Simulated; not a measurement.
Polymorphs of Bi₂Te₃

Theory: DFT PBE, scalar-relativistic, plane waves, PAW. All cells share a 420 eV cutoff and Γ-centred k meshes spaced at most 0.3 Å⁻¹ (0.19 for metals, 2π included).

Temperature and zero-point effects are left out. The comparison covers the computed candidates alone. For metals, differences of a few meV/atom aren't resolved. No dispersion correction is applied, so the spacing between layers, chains or molecules is poorly fixed, and with it the volume and density (Bi2Te3 R-3m). Spin–orbit coupling is left out. No run is spin-polarised.

| # | started from | space group | atoms | V (Å³/atom) | ΔE (meV/atom) | gap on mesh (eV) |
| --- | --- | --- | --- | --- | --- | --- |
| 1 | database cell | R-3m (No. 166) | 5 | 36.7 | 0 | 0.55 |
| 2 | database cell | R-3m (No. 166) | 5 | 34.1 | 253 | 0.00 |

The lowest structure: Space group R-3m (No. 166), trigonal, a = 4.447 Å, c = 32.169 Å. Bi has 3 Te at 3.09 Å and 3 Te at 3.29 Å; Te on Wyckoff site a (1 atom of the primitive cell) is coordinated by 6 Bi at 3.29 Å; around Te on Wyckoff site c (2 atoms of the primitive cell) lie 3 Bi at 3.09 Å. Its energy against the elements is -0.240 eV/atom. Formation energies are uncorrected and refer to the lowest elemental structures computed at the same level.

Space group R-3m:H (No. 166). a = 4.447 Å, b = 4.447 Å, c = 32.169 Å, α = 90.00°, β = 90.00°, γ = 120.00°
```tsv
atom	site	symmetry	x	y	z
Bi	6c	3m	0.3333	0.6667	0.0639
Te	3a	-3m	0.0000	0.0000	0.0000
Te	6c	3m	0.0000	0.0000	0.2160
```

The second: Space group R-3m (No. 166), trigonal, a = 4.469 Å, c = 29.570 Å. Bi is coordinated by 3 Te at 3.14 Å and 3 Bi at 3.42 Å; around Te on Wyckoff site a (1 atom of the primitive cell) lie 6 Te at 3.27 Å; around Te on Wyckoff site c (2 atoms of the primitive cell) lie 3 Bi at 3.14 Å and 3 Te at 3.27 Å.

Cost: 7 of the runs behind this (inputs of 2 to 8 atoms) took 10 s to 8.7 min of wall time each (median 90 s), on 1 to 4 threads of Arm Neoverse V2 or Intel Xeon 6975P-C (Granite Rapids), where recorded. Launch command of the longest: `dft run input.yaml --threads 1 --pin off --max-ram 2560MiB --backend cpu --events-out ev --progress --plain --runs-dir out`. Some hosts were shared, and the program was a development build.
